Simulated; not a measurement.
## Random displacements in AlGaN2

Computed with DFT r2SCAN, scalar-relativistic, plane waves, PAW. Settings: plane waves to 500 eV, k-mesh 8×8×6 (Γ-centred), Gaussian smearing 0.05 eV. No spin polarisation. Energies are free energies at this smearing, counted from the undisturbed cell; pressure is positive in compression.

Zero of the scan (as given, not relaxed at this level, and it needn't be the usual structure):

```xyz
4
Lattice="3.1409 0.0000 0.0000 0.0000 3.1409 0.0000 0.0000 0.0000 4.4238" Properties=species:S:1:pos:R:3 pbc="T T T"
Al    1.5704    1.5704    2.2119
Ga    0.0000    0.0000    0.0000
N     1.5704    0.0000    3.2660
N     0.0000    1.5704    1.1579
```

The atoms are displaced (Å, in the unstrained cell):

```tsv
atom	ux	uy	uz
Al1	-0.002	0.026	-0.036
Ga2	0.015	-0.027	0.048
N3	-0.004	0.024	-0.010
N4	-0.008	-0.023	-0.002
```

The cell is not strained.

(1) What are the energy change, the stress and the forces?

Answers

(1) ΔE = 18.3 meV/atom; stress (xx, yy, zz, yz, xz, xy; compression positive) (-0.70, 0.97, -0.61, -0.28, -0.62, 0.00) GPa; gap on the mesh 3.11 eV.
```
atom Fx (eV/Å) Fy Fz
 Al1      -0.07  -0.21   1.21
 Ga2      -0.20   0.24  -1.49
  N3       0.14  -0.22   0.31
  N4       0.14   0.19  -0.03
```

Cost: 1 run of about 0.59 core-minutes, on Arm Neoverse V2 (shared hosts).